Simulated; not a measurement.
Y2C:

```
Y C
1.0
     1.81242    1.04640    5.98800
    -1.81242    1.04640    5.98800
     0.00000   -2.09280    5.98800
Y C
2 1
Cartesian
  0.0000 0.0000 13.3305
  0.0000 0.0000 4.6335
  0.0000 0.0000 0.0000
```

Base run:

* Program: an electronic-structure code
* Functional: HSE06 form with a typed share of exact exchange
* Potentials or basis: built-in PAW
* Cutoff: 420 eV (not typed: the program's choice for these potentials)
* k mesh: 5 × 5 × 5
* Occupations: fermi-dirac, width 0.05 eV
* Spin: no spin polarisation

Its results: band gap on the k mesh 0.26 eV, indirect (least direct gap 0.61 eV); pressure 0.2 GPa; largest force 0.331 eV/Å.

Question: The run is repeated on the same cell with these changes: share of exact exchange from 0.3 to 0.15. What comes out?

Answer: Band gap on the k mesh none (metal or under the smearing width); pressure -0.2 GPa; largest force 0.384 eV/Å.

Caveats: some runs use coarse meshes; the PAW data sets come from PBE, with cores solved anew for the run's functional, which leaves a small shift of forces and pressure; the thresholds are loose for stress; odd divisions of the mesh miss points on the zone boundary, where band edges often lie, so the gap on the mesh can be too wide (some runs).

A k mesh can miss the band edges.

Run times: of two timed runs behind this (inputs of 3 atoms), the shorter needed 48 s of wall time and the longer 74 s, on 2 threads of Intel Xeon at 2.7 GHz. Launch command: `dft run input.yaml --threads 2 --pin off --max-ram 5632MiB --backend cpu --events-out ev --progress --plain --runs-dir out`. The hosts were shared, and the program was a development build.
